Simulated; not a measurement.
**TiNi: equation of state with r2SCAN**

TiNi:

```xyz
4
Lattice="2.7999 0.0000 0.0000 -0.0013 4.1711 0.0000 -0.4519 -0.0091 4.6491" Properties=species:S:1:pos:R:3 pbc="T T T"
Ni   -0.0221    1.0389    0.8278
Ni    2.3688    3.1231    3.8213
Ti    1.4496    3.1238    1.3404
Ti    0.8971    1.0382    3.3086
```

The cell is a database's computed one.

```yaml
Program: an electronic-structure code
Task: equation of state
Functional: r2SCAN
Potentials_or_basis: built-in PAW
Cutoff: 500 eV
Density_cutoff: 2000 eV
k_mesh: 10 × 7 × 6
Occupations: fermi-dirac, width 0.05 eV
Spin: collinear spin, ferromagnetic start
Starting_moments: "[1.0, 1.0, 1.0, 1.0] μB"
```

| Item | Value |
| --- | --- |
| Equilibrium volume | 13.27 Å³/atom |
| Bulk modulus at fixed shape and positions | 174 GPa |
| Pressure derivative of the bulk modulus | 4.2 |

Energy against volume, from the lowest point:
| volume (Å³/atom) | energy (meV/atom) |
| --- | --- |
| 12.759 | 11.47 |
| 13.031 | 2.41 |
| 13.302 | 0.00 |
| 13.574 | 3.57 |
| 13.845 | 12.50 |
| 14.117 | 26.27 |
| 14.388 | 44.38 |

All runs of the series together: 17 min on 2 threads of Arm Neoverse V2 (shared host).

Caveat: the magnetic or orbital state may not be the lowest; the cell was scaled at fixed shape and fractional positions, which overstates the stiffness of a crystal with free parameters, most of all of layers and chains; the PAW data sets were made with another functional, which shifts forces and pressure a little.
